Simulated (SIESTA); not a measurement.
Au: band structure with PBEsol

Au:

```
Au
1.0
     0.00000    2.03500    2.03500
     2.03500    0.00000    2.03500
     2.03500    2.03500    0.00000
Au
1
Direct
  0.00000 0.00000 0.00000
```

- Program: SIESTA 5.4.2
- Task: band structure
- Functional: PBEsol
- Potentials or basis: PseudoDojo 0.4 standard (PBEsol files)
- Basis: SZ (energy shift 0.003 Ry)
- Grid cutoff: 800 Ry
- Energy shift: 0.003 Ry
- k mesh: 11 × 11 × 11
- Occupations: fermi-dirac, width 0.05 eV
- Spin: no spin polarisation

* Pressure: 30.3 GPa
* Band gap on the k mesh: none (metal or under the smearing width)

Levels at the corners of the path, in eV from the Fermi level:
```tsv
point	band 6	band 7	band 8	band 9	band 10
Γ	-7.63	-7.63	-7.63	-5.86	-5.86
X	-10.03	-4.51	-4.08	-4.08	6.38
W	-7.83	-7.83	-6.05	-4.08	5.81
K	-8.60	-6.00	-5.52	-4.60	5.07
Γ	-7.63	-7.63	-7.63	-5.86	-5.86
L	-7.71	-7.71	-4.46	-4.46	1.90
U	-8.60	-6.00	-5.52	-4.60	5.07
W	-7.83	-7.83	-6.05	-4.08	5.81
L	-7.71	-7.71	-4.46	-4.46	1.90
K	-8.60	-6.00	-5.52	-4.60	5.07
U	-8.60	-6.00	-5.52	-4.60	5.07
X	-10.03	-4.51	-4.08	-4.08	6.38
```

Run time: 3.9 s on 1 thread of Intel(R) Xeon(R) Platinum 8488C (Sapphire Rapids) (shared host), peak memory 0.18 GiB.

Caveat: the basis has no polarisation orbitals; the pressure on the cell as given is tens of GPa; short orbitals over semicore shells can move pressures by several GPa; spin-orbit coupling is left out, which moves the levels of the heavy elements; the basis of atomic orbitals isn't converged, which shifts pressures, moduli and gaps.
